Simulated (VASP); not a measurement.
# TaS2 in VASP: density of states with PBE+D3(BJ)

Aim: the density of states of TaS2 with PBE+D3(BJ).

All numbers are computed with VASP 6.6.1; they aren't measurements. Logs are shortened: lines on timing, memory, paths and dates and some standing lists are left out, and cuts for length are marked.

## 1. Starting point

The cell holds a slab with vacuum, 3 atoms: a = 3.312 Å, b = 3.312 Å, c = 32.266 Å, α = 90.00°, β = 90.00°, γ = 120.00°.

## 2. Density of states, PBE+D3(BJ)

Input file POSCAR:

```
TaS2
1.0
    3.3121429019      0.0000000000      0.0000000000
   -1.6560714509      2.8683998940      0.0000000000
    0.0000000000      0.0000000000     32.2662356213
S Ta
2 1
Direct
    0.0000000000      0.0000000000      0.4514209837
    0.0000000000      0.0000000000      0.5485199227
    0.6666666667      0.3333333333      0.4999703084
```

Input file INCAR.step1:

```
SYSTEM = TaS2
ALGO     = Fast           ! electronic algorithm
DIPOL    = 0.5 0.5 0.500
EDIFF    = 1E-6           ! SCF threshold, eV
ENCUT    = 520            ! plane-wave cutoff, eV
GGA      = PE             ! functional
IDIPOL   = 3            
ISIF     = 2              ! what is computed and relaxed
ISMEAR   = 0              ! smearing method
IVDW     = 12             ! dispersion correction
LASPH    = .True.         ! aspherical terms in the spheres
LCHARG   = .True.         ! write CHGCAR
LDIPOL   = .True.       
LMAXMIX  = 4              ! l up to which the mixer works
LREAL    = .False.        ! projectors in reciprocal space
LWAVE    = .False.        ! write WAVECAR
NBANDS   = 18             ! bands
NELM     = 100            ! most SCF steps
PREC     = Accurate       ! precision mode
SIGMA    = 0.1            ! smearing width, eV
```

Input file KPOINTS.step1:

```
k-points
0
Gamma
  15 15 1
  0 0 0
```

Input file INCAR.step2:

```
SYSTEM = TaS2
ALGO     = Fast           ! electronic algorithm
DIPOL    = 0.5 0.5 0.500
EDIFF    = 1E-6           ! SCF threshold, eV
ENCUT    = 520            ! plane-wave cutoff, eV
GGA      = PE             ! functional
ICHARG   = 11             ! starting density
IDIPOL   = 3            
ISIF     = 2              ! what is computed and relaxed
ISMEAR   = -5             ! smearing method
IVDW     = 12             ! dispersion correction
LASPH    = .True.         ! aspherical terms in the spheres
LCHARG   = .False.        ! write CHGCAR
LDIPOL   = .True.       
LMAXMIX  = 4              ! l up to which the mixer works
LORBIT   = 11             ! projections on sites
LREAL    = .False.        ! projectors in reciprocal space
LWAVE    = .False.        ! write WAVECAR
NBANDS   = 18             ! bands
NEDOS    = 2001           ! points of the DOS
NELM     = 100            ! most SCF steps
PREC     = Accurate       ! precision mode
SIGMA    = 0.1            ! smearing width, eV
```

Input file KPOINTS.step2:

```
k-points
0
Gamma
  23 23 1
  0 0 0
```

Potentials or basis: VASP PAW PBE potentials, release 64 (S, Ta_pv).

On the command line:

```bash
$ cat potpaw_PBE.64/S/POTCAR potpaw_PBE.64/Ta_pv/POTCAR > POTCAR
$ cp INCAR.step1 INCAR
$ cp KPOINTS.step1 KPOINTS
$ mpirun -np 1 vasp_std > vasp.out
$ cp INCAR.step2 INCAR
$ cp KPOINTS.step2 KPOINTS
$ mpirun -np 1 vasp_std > vasp.out
```

OUTCAR:

```text
SYSTEM = TaS2
   EDIFF = 1E-6
   ENCUT = 520
   GGA = PE
   ICHARG = 11
   ISIF = 2
   ISMEAR = -5
   IVDW = 12
   LASPH = .True.
   LORBIT = 11
   LREAL = .False.
   NELM = 100
   PREC = Accurate
 IVDW          = 12

 ion  position               nearest neighbor table
   1  0.000  0.000  0.451-   3 2.47   3 2.47   3 2.47
   2  0.000  0.000  0.549-   3 2.47   3 2.47   3 2.47
   3  0.667  0.333  0.500-   1 2.47   1 2.47   1 2.47   2 2.47   2 2.47   2 2.47

  LATTYP: Found a hexagonal cell.
 ALAT       =     3.3121429019
 C/A-ratio  =     9.7418005735

  Lattice vectors:

 A1 = (   3.3121429019,   0.0000000000,   0.0000000000)
 A2 = (  -1.6560714509,   2.8683998940,   0.0000000000)
 A3 = (   0.0000000000,   0.0000000000,  32.2662356213)

Analysis of symmetry for initial positions (statically):
=====================================================================
 Subroutine PRICEL returns:
 Original cell was already a primitive cell.

 Routine SETGRP: Setting up the symmetry group for a
 hexagonal supercell.

 Subroutine GETGRP returns: Found 12 space group operations
 (whereof  6 operations were pure point group operations)
 out of a pool of 24 trial point group operations.

The static configuration has the point symmetry C_3v.
 The point group associated with its full space group is D_3h.

Analysis of symmetry for dynamics (positions and initial velocities):
=====================================================================
 Subroutine PRICEL returns:
 Original cell was already a primitive cell.

 Routine SETGRP: Setting up the symmetry group for a
 hexagonal supercell.

 Subroutine GETGRP returns: Found 12 space group operations
 (whereof  6 operations were pure point group operations)
 out of a pool of 24 trial point group operations.

The dynamic configuration has the point symmetry C_3v.
 The point group associated with its full space group is D_3h.

 Subroutine INISYM returns: Found 12 space group operations
 (whereof  6 operations are pure point group operations),
 and found     1 'primitive' translations

----------------------------------------------------------------------------------------

                                     Primitive cell

  volume of cell :     306.5470

  direct lattice vectors                    reciprocal lattice vectors
     3.312142902  0.000000000  0.000000000     0.301919340  0.174313212  0.000000000
    -1.656071451  2.868399894  0.000000000     0.000000000  0.348626425  0.000000000
     0.000000000  0.000000000 32.266235621     0.000000000  0.000000000  0.030992150

  length of vectors
     3.312142902  3.312142902 32.266235621     0.348626425  0.348626425  0.030992150

  position of ions in fractional coordinates (direct lattice)
     0.000000000  0.000000000  0.451420984
     0.000000000  0.000000000  0.548519923
     0.666666667  0.333333333  0.499970308

  ion indices of the primitive-cell ions
   primitive index   ion index
                 1           1
                 2           2
                 3           3

----------------------------------------------------------------------------------------

 KPOINTS: k-points

Automatic generation of k-mesh.
 Grid dimensions read from file:
 generate k-points for:   23   23    1

 Generating k-lattice:

  Cartesian coordinates                     Fractional coordinates (reciprocal lattice)
     0.013126928  0.007578835  0.000000000     0.043478261  0.000000000  0.000000000
     0.000000000  0.015157671  0.000000000     0.000000000  0.043478261  0.000000000
     0.000000000  0.000000000  0.030992150     0.000000000  0.000000000  1.000000000

  Length of vectors
     0.015157671  0.015157671  0.030992150

  Shift w.r.t. Gamma in fractional coordinates (k-lattice)
     0.000000000  0.000000000  0.000000000

 TETIRR: Found    276 inequivalent tetrahedra from     3174

 Subroutine IBZKPT returns following result:
 ===========================================

 Found     56 irreducible k-points:

 Following reciprocal coordinates:
            Coordinates               Weight
  0.000000  0.000000  0.000000      1.000000
  0.043478  0.000000  0.000000      6.000000
  0.086957  0.000000  0.000000      6.000000
  0.130435  0.000000  0.000000      6.000000
  0.173913  0.000000  0.000000      6.000000
  0.217391  0.000000  0.000000      6.000000
[... 16 lines left out ...]
  0.478261  0.043478  0.000000      6.000000
  0.086957  0.086957  0.000000      6.000000
 [... further k-points ...]
   k-points           NKPTS =     56   k-points in BZ     NKDIM =     56   number of bands    NBANDS=     18
   number of dos      NEDOS =   2001   number of ions     NIONS =      3
   total plane-waves  NPLWV = 188160
   dimension x,y,z NGX =    28 NGY =   28 NGZ =  240
   dimension x,y,z NGXF=    56 NGYF=   56 NGZF=  480
   ions per type =               2   1
   NGX,Y,Z   is equivalent  to a cutoff of  14.05, 14.05, 12.37 a.u.
   NGXF,Y,Z  is equivalent  to a cutoff of  28.11, 28.11, 24.73 a.u.
 SYSTEM =  TaS2
   PREC   = accura    normal or accurate (medium, high low for compatibility)
   ISTART =      0    job   : 0-new  1-cont  2-samecut
   ICHARG =     11    charge: 1-file 2-atom 10-const
   ISPIN  =      1    spin polarized calculation?
   LNONCOLLINEAR =      F non collinear calculations
   LSORBIT =      F    spin-orbit coupling
   LASPH  =      T    aspherical Exc in radial PAW
   ENCUT  =  520.0 eV  38.22 Ry    6.18 a.u.   6.16  6.16 59.99*2*pi/ulx,y,z
   NELM   =    100;   NELMIN=  2; NELMDL=  0     # of ELM steps
   EDIFF  = 0.1E-05   stopping-criterion for ELM
   LREAL  =      F    real-space projection
   EDIFFG = 0.1E-04   stopping-criterion for IOM
   NSW    =      0    number of steps for IOM
   IBRION =     -1    ionic relax: 0-MD 1-quasi-New 2-CG
   NFREE  =      0    steps in history (QN), initial steepest desc. (CG)
   ISIF   =      2    stress and relaxation
   ISYM   =      2    0-nonsym 1-usesym 2-fastsym
   POTIM  = 0.5000    time-step for ionic-motion
   TEBEG  =    0.0;   TEEND  =   0.0 temperature during run
   PSTRESS=    0.0 pullay stress
   NELECT =      23.0000    total number of electrons
   NUPDOWN=      -1.0000    fix difference up-down
   EMIN   =  10.00;   EMAX   =-10.00  energy-range for DOS
   EFERMI =   0.00;   METHOD = LEGACY
   ISMEAR =    -5;   SIGMA  =   0.10  broadening in eV -4-tet -1-fermi 0-gaus
   EFERMI_NEDOS =   21; number of points for ismear=-14 and -15
   IALGO  =     68    algorithm
   IMIX   =      4    mixing-type and parameters
     AMIX     =   0.40;   BMIX     =  1.00
     AMIX_MAG =   1.60;   BMIX_MAG =  1.00
  volume/ion in A,a.u.               =     102.18       689.56
  Fermi-wavevector in a.u.,A,eV,Ry     =   0.690481  1.304820  6.486769  0.476764
  Thomas-Fermi vector in A             =   1.771862
   LORBIT       =     11    0 simple, 1 ext, 2 COOP (PROOUT), +10 PAW based schemes
   GGA     = PE    functional components
   LHFCALC =     F    Hartree Fock is set to
   AEXX    =    0.0000 exact exchange contribution
   IVDW    =    12    specifies the selected vdW correction
   LEPSILON=     F    determine dielectric tensor
   LRPA    =     F    only Hartree local field effects (RPA)
 non-spin polarized calculation
 RMM-DIIS sequential band-by-band and
 Fermi weights with tetrahedron method with Bloechl corrections
  energy-cutoff  :      520.00
  volume of cell :      306.55
 maximum number of plane-waves:      8314
 NGX is ok and might be reduce to    28

 number of electron      23.0000001 magnetization

 dipolmoment           0.000000      0.000000      0.000028 electrons x Angstroem

 Free energy of the ion-electron system (eV)
  ---------------------------------------------------
  ext. energy  EPLUGINS =         0.00000000
  ---------------------------------------------------
  free energy    TOTEN  =       -23.20893626 eV

  energy without entropy =      -23.20893626  energy(sigma->0) =      -23.20893626

 E-fermi :  -3.8975     XC(G=0):  -2.3086

 val. band max:       -3.9364163056   @ k =   0.2174   0.0870   0.0000
 cond. band min:      -3.8842525865   @ k =   0.3043   0.1739   0.0000
 fundamental gap:      0.0521637191
 Fermi energy:        -3.8975204054

 k-point     1 :       0.0000    0.0000    0.0000
  band No.  band energies     occupation
      1     -38.3978      2.00000
      2     -38.2711      2.00000
      3     -38.2711      2.00000
      4     -17.9487      2.00000
      5     -16.3861      2.00000
      6      -9.5184      2.00000
[... 10 lines left out ...]
     17       0.8535      0.00000
     18       1.6961      0.00000

 k-point     2 :       0.0435    0.0000    0.0000
  band No.  band energies     occupation
      1     -38.3966      2.00000
      2     -38.2771      2.00000
      3     -38.2724      2.00000
      4     -17.9212      2.00000
      5     -16.3777      2.00000
      6      -9.4847      2.00000
[... 10 lines left out ...]
     17       0.9756      0.00000
     18       1.7479      0.00000

 k-point     3 :       0.0870    0.0000    0.0000
  band No.  band energies     occupation
      1     -38.3933      2.00000
      2     -38.2948      2.00000
      3     -38.2765      2.00000
      4     -17.8400      2.00000
      5     -16.3530      2.00000
      6      -9.3859      2.00000
[... 10 lines left out ...]
     17       1.3104      0.00000
     18       1.8367      0.00000

 k-point     4 :       0.1304    0.0000    0.0000
  band No.  band energies     occupation
      1     -38.3881      2.00000
      2     -38.3227      2.00000
      3     -38.2829      2.00000
      4     -17.7088      2.00000
      5     -16.3131      2.00000
      6      -9.2292      2.00000
[... 375 lines left out ...]
      4     -16.2070      2.00000
      5     -15.8690      2.00000
      6      -9.5788      2.00000
[... 10 lines left out ...]
     17       1.7666      0.00000
     18       4.1187      0.00000

 k-point    23 :       0.4783    0.0435    0.0000
  band No.  band energies     occupation
      1     -38.5858      2.00000
      2     -38.3488      2.00000
      3     -38.3361      2.00000
      4     -16.1659      2.00000
      5     -15.8575      2.00000
      6      -9.6282      2.00000
[... 10 lines left out ...]
     17       1.5895      0.00000
     18       4.1696      0.00000

 k-point    24 :       0.0870    0.0870    0.0000
  band No.  band energies     occupation
      1     -38.3851      2.00000
      2     -38.3372      2.00000
      3     -38.2878      2.00000
      4     -17.6325      2.00000
      5     -16.2899      2.00000
      6      -9.1380      2.00000
[... 10 lines left out ...]
     17       1.8985      0.00000
     18       2.1061      0.00000

 [... further k-points ...]

------------------------ aborting loop because EDIFF is reached ----------------------------------------

 vacuum level on the upper side and lower side of the slab       (xc-potential included)        -0.008        -0.008

 Edisp (eV)   -0.86515

 E8    (eV) :    -0.3946

  FORCE on cell =-STRESS in cart. coord.  units (eV):
  Direction    XX          YY          ZZ          XY          YZ          ZX
  --------------------------------------------------------------------------------------
  -------------------------------------------------------------------------------------
  Total      -0.01167    -0.01167    -0.02223    -0.00000     0.00000     0.00000
  in kB      -0.06097    -0.06097    -0.11619    -0.00000     0.00000     0.00000
  external pressure =       -0.08 kB  Pullay stress =        0.00 kB

 VOLUME and BASIS-vectors are now :
 -----------------------------------------------------------------------------
  energy-cutoff  :      520.00
  volume of cell :      306.55
      direct lattice vectors                 reciprocal lattice vectors
     3.312142902  0.000000000  0.000000000     0.301919340  0.174313212  0.000000000
    -1.656071451  2.868399894  0.000000000     0.000000000  0.348626425  0.000000000
     0.000000000  0.000000000 32.266235621     0.000000000  0.000000000  0.030992150

 POSITION                                       TOTAL-FORCE (eV/Angst)
 -----------------------------------------------------------------------------------
      0.00000      0.00000     14.56566         0.000000     -0.000000     -0.007250
      0.00000      0.00000     17.69867         0.000000     -0.000000      0.007250
      1.65607      0.95613     16.13216        -0.000000      0.000000      0.000000
 -----------------------------------------------------------------------------------
    total drift:                               -0.000955      0.000551      0.006438

  FREE ENERGIE OF THE ION-ELECTRON SYSTEM (eV)
  ---------------------------------------------------
  free  energy   TOTEN  =       -24.0740831055 eV

  energy  without entropy=      -24.0740831055  energy(sigma->0) =      -24.07408311

 vacuum level on the upper side and lower side of the slab         1.993         1.992

 total charge

# of ion       s       p       d       tot
------------------------------------------
    1        1.352   2.386   0.000   3.737
    2        1.352   2.386   0.000   3.737
    3        0.299   6.217   2.296   8.812
--------------------------------------------------
tot          3.003  10.988   2.296  16.287
```

Run time: 7.2 min. Hardware: 1 thread of Intel Xeon Platinum 8559C (Emerald Rapids), shared host; peak memory 0.61 GiB.

What came out:

| Quantity | Value |
| --- | --- |
| Valence electrons inside the program's atomic spheres | S 3.74; Ta 8.81 |
| Dispersion energy per atom | -0.288 eV |

Levels at points of the mesh, in eV from the Fermi level:
| k point | band 8 | band 9 | band 10 | band 11 | band 12 | band 13 | band 14 | band 15 |
| --- | --- | --- | --- | --- | --- | --- | --- | --- |
| (0.00, 0.00, 0.00) | -2.38 | -1.58 | -1.25 | -1.25 | 0.99 | 3.33 | 3.33 | 3.40 |

States per cell in windows of 0.5 eV (zero at the Fermi level; states under -8 eV left out):
| from (eV) | total | Ta3_d | S1_p | S2_p | Ta3_s | Ta3_p | S1_s |
| --- | --- | --- | --- | --- | --- | --- | --- |
| -8.0 | 0.00 | 0.00 | 0.00 | 0.00 | 0.00 | 0.00 | 0.00 |
| -7.5 | 0.00 | 0.00 | 0.00 | 0.00 | 0.00 | 0.00 | 0.00 |
| -7.0 | 0.00 | 0.00 | 0.00 | 0.00 | 0.00 | 0.00 | 0.00 |
| -6.5 | 0.00 | 0.00 | 0.00 | 0.00 | 0.00 | 0.00 | 0.00 |
| -6.0 | 0.30 | 0.02 | 0.04 | 0.04 | 0.03 | 0.00 | 0.00 |
| -5.5 | 1.03 | 0.10 | 0.15 | 0.15 | 0.08 | 0.01 | 0.01 |
| -5.0 | 1.17 | 0.20 | 0.18 | 0.18 | 0.03 | 0.01 | 0.01 |
| -4.5 | 1.14 | 0.13 | 0.19 | 0.19 | 0.04 | 0.03 | 0.02 |
| -4.0 | 1.58 | 0.23 | 0.27 | 0.27 | 0.03 | 0.04 | 0.03 |
| -3.5 | 0.57 | 0.09 | 0.10 | 0.10 | 0.01 | 0.01 | 0.01 |
| -3.0 | 1.71 | 0.33 | 0.33 | 0.33 | 0.00 | 0.03 | 0.00 |
| -2.5 | 1.04 | 0.22 | 0.20 | 0.20 | 0.00 | 0.02 | 0.00 |
| -2.0 | 1.90 | 0.28 | 0.42 | 0.42 | 0.00 | 0.04 | 0.01 |
| -1.5 | 1.63 | 0.11 | 0.41 | 0.41 | 0.00 | 0.05 | 0.01 |
| -1.0 | 0.05 | 0.00 | 0.01 | 0.01 | 0.00 | 0.00 | 0.00 |
| -0.5 | 1.07 | 0.49 | 0.07 | 0.07 | 0.00 | 0.02 | 0.00 |
| 0.0 | 0.65 | 0.32 | 0.04 | 0.04 | 0.00 | 0.01 | 0.00 |
| 0.5 | 0.30 | 0.15 | 0.02 | 0.02 | 0.00 | 0.00 | 0.00 |
| 1.0 | 0.00 | 0.00 | 0.00 | 0.00 | 0.00 | 0.00 | 0.00 |
| 1.5 | 0.00 | 0.00 | 0.00 | 0.00 | 0.00 | 0.00 | 0.00 |
| 2.0 | 0.00 | 0.00 | 0.00 | 0.00 | 0.00 | 0.00 | 0.00 |
| 2.5 | 0.67 | 0.33 | 0.05 | 0.05 | 0.01 | 0.00 | 0.00 |
| 3.0 | 2.27 | 1.16 | 0.19 | 0.19 | 0.01 | 0.01 | 0.01 |
| 3.5 | 1.47 | 0.92 | 0.06 | 0.06 | 0.01 | 0.00 | 0.01 |
| 4.0 | 1.64 | 0.88 | 0.09 | 0.09 | 0.01 | 0.01 | 0.02 |
| 4.5 | 0.72 | 0.34 | 0.06 | 0.06 | 0.00 | 0.00 | 0.01 |
| 5.0 | 1.25 | 0.51 | 0.12 | 0.12 | 0.03 | 0.00 | 0.02 |
| 5.5 | 0.76 | 0.17 | 0.03 | 0.03 | 0.05 | 0.00 | 0.01 |
| 6.0 | 0.74 | 0.03 | 0.02 | 0.02 | 0.06 | 0.01 | 0.01 |
| 6.5 | 0.92 | 0.04 | 0.02 | 0.02 | 0.07 | 0.01 | 0.01 |
| 7.0 | 0.59 | 0.02 | 0.02 | 0.02 | 0.03 | 0.01 | 0.00 |
| 7.5 | 0.50 | 0.02 | 0.01 | 0.01 | 0.01 | 0.02 | 0.00 |

Caveat: tetrahedron occupations give inexact forces and stress in metals.
